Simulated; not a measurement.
Debugging a convergence test of the plane-wave cutoff of Li, space group R-3m (Python API).

Notebook, run cell by cell (the value of a cell's last expression is shown):

```python
import dft
import matplotlib.pyplot as plt

cell = (
    dft.Lattice.of((1.5505, 0.895182, 7.5883), (-1.5505, 0.895182, 7.5883), (0.0, -1.790363, 7.5883))
    .atom("Li", (0.0, 0.0, 0.0))
    .atom("si2", (0.222, 0.222, 0.222))
    .atom("Li", (0.778, 0.778, 0.778))
)

len(cell.resolved().sites)
```

    Traceback (most recent call last):
      File "<cell 1>", line 7, in <module>
        .atom("si2", (0.222, 0.222, 0.222))
         ~~~~^^^^^^^^^^^^^^^^^^^^^^^^^^^^^^
      ...
    dft.errors.InputError: .atom('si2'): `si2` is not an element symbol (H … Og, case-exact)

What is wrong, and how is it mended?

The fault: the element symbol isn't valid. The change:

```diff
--- before
+++ after
@@
     .atom("Li", (0.0, 0.0, 0.0))
-    .atom("si2", (0.222, 0.222, 0.222))
+    .atom("Li", (0.222, 0.222, 0.222))
     .atom("Li", (0.778, 0.778, 0.778))
```

The cells in order, each with its output:

```python
import dft
import matplotlib.pyplot as plt

cell = (
    dft.Lattice.of((1.5505, 0.895182, 7.5883), (-1.5505, 0.895182, 7.5883), (0.0, -1.790363, 7.5883))
    .atom("Li", (0.0, 0.0, 0.0))
    .atom("Li", (0.222, 0.222, 0.222))
    .atom("Li", (0.778, 0.778, 0.778))
)

len(cell.resolved().sites)
```

    3

```python
calc = (
    cell.calculation()
    .functional("lda")
    .kpoints(9, 9, 9)
    .occupations("Gaussian", width=0.05)
)

rows = []
for value in [300, 350, 400, 450, 500, 550]:
    data = calc.basis(value).run(threads=1, backend="cpu").report
    rows.append((value, data["free_energy_ev"] / len(data["lattice"]["sites"]), data["n_iterations"], data["n_pw"]))

print(" cutoff (eV)   F/atom (eV)    iterations   plane waves")
for row in rows:
    print(f"{str(row[0]):>12s}  {row[1]:12.5f}  {row[2]:12d}  {row[3]:12d}")

# the last row is the reference
for row in rows[:-1]:
    shift = 1000 * (row[1] - rows[-1][1])
    print(f"{row[0]}: {shift:+.2f} meV/atom" + ("  (within 5 meV)" if abs(shift) < 5 else ""))
plt.figure(figsize=(4.5, 3))
plt.plot([str(row[0]) for row in rows], [1000 * (row[1] - rows[-1][1]) for row in rows], "o-")
plt.xlabel("cutoff (eV)")
plt.ylabel("F - F(last) (meV/atom)")
plt.tight_layout()
plt.savefig("ecut.png", dpi=100)
```

    DeckWarning: basis.ecutwfc = 300 eV is below the records' recommended 420 eV, and the density's cutoff is lower with it unless basis.ecutrho_ratio is high enough to keep the records' density cutoff: compare with a run at a higher cutoff
    DeckWarning: basis.ecutwfc = 350 eV is below the records' recommended 420 eV, and the density's cutoff is lower with it unless basis.ecutrho_ratio is high enough to keep the records' density cutoff: compare with a run at a higher cutoff
    DeckWarning: basis.ecutwfc = 400 eV is below the records' recommended 420 eV, and the density's cutoff is lower with it unless basis.ecutrho_ratio is high enough to keep the records' density cutoff: compare with a run at a higher cutoff
     cutoff (eV)   F/atom (eV)    iterations   plane waves
             300    -201.63209             6           765
             350    -201.63373             6           947
             400    -201.63376             6          1135
             450    -201.63384             6          1413
             500    -201.63392             6          1581
             550    -201.63397             6          1817
    300: +1.88 meV/atom  (within 5 meV)
    350: +0.24 meV/atom  (within 5 meV)
    400: +0.21 meV/atom  (within 5 meV)
    450: +0.12 meV/atom  (within 5 meV)
    500: +0.04 meV/atom  (within 5 meV)

Caveats:
- For a metal this k-point mesh is coarse: on a finer one energies can move by several to tens of meV an atom and pressures by half a GPa or more, differences at one mesh by less.
- This isn't the structure that Li takes at ambient conditions.
- Warnings are shown shortened and without file and line.
- Shifts are counted from the last row, which is itself no proven limit.
- It ran for 13 s on 1 thread of Arm Neoverse V1 (shared host), peak memory 0.44 GiB.
